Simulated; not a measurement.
All cells below were computed with r2SCAN (plane-wave PAW, no spin polarisation, atoms fixed as given).

Question: Rank them by the largest positive Bader charge, smallest first.
A.
ZnF2 (500 eV, 6×6×8 mesh on the cell that ran, as a rule the primitive one, fermi-dirac 0.1 eV)
Space group P4_2/mnm (No. 136). a = 4.773 Å, b = 4.773 Å, c = 3.179 Å, α = 90.00°, β = 90.00°, γ = 90.00°
| atom | site | symmetry | x | y | z |
| --- | --- | --- | --- | --- | --- |
| Zn | 2a | m.mm | 0.0000 | 0.0000 | 0.0000 |
| F | 4f | m.2m | 0.3024 | 0.3024 | 0.0000 |
B.
LaMgTl (500 eV, 4×4×6 mesh on the cell that ran, as a rule the primitive one, cold 0.0114 eV)
Space group P-62m (No. 189). a = 7.737 Å, b = 7.737 Å, c = 4.732 Å, α = 90.00°, β = 90.00°, γ = 120.00°
| atom | site | symmetry | x | y | z |
| --- | --- | --- | --- | --- | --- |
| La | 3f | m2m | 0.4237 | 0.0000 | 0.0000 |
| Mg | 3g | m2m | 0.7552 | 0.0000 | 0.5000 |
| Tl | 1a | -62m | 0.0000 | 0.0000 | 0.0000 |
| Tl | 2d | -6.. | 0.6667 | 0.3333 | 0.5000 |
C.
ZnS (500 eV, 8×8×2 mesh on the cell that ran, as a rule the primitive one, cold 0.0994 eV)
Space group P6_3mc (No. 186). a = 3.813 Å, b = 3.813 Å, c = 12.458 Å, α = 90.00°, β = 90.00°, γ = 120.00°
```
atom  site  symmetry       x       y       z
  Zn    2a       3m.  0.0000  0.0000  0.5000
  Zn    2b       3m.  0.3333  0.6667  0.7500
   S    2a       3m.  0.0000  0.0000  0.6875
   S    2b       3m.  0.3333  0.6667  0.9375
```

Answer: C (+0.97 e), B (+1.30 e), A (+1.53 e).

Origins: LaMgTl, a database entry at a rescaled volume; ZnF2, a database entry at a rescaled volume; ZnS, a database entry at a rescaled volume.

Cost: 3 timed runs behind this (inputs of 6 to 9 atoms) needed 41 s to 3.3 min of wall time each, on one thread (processor not recorded). The program was a development build.
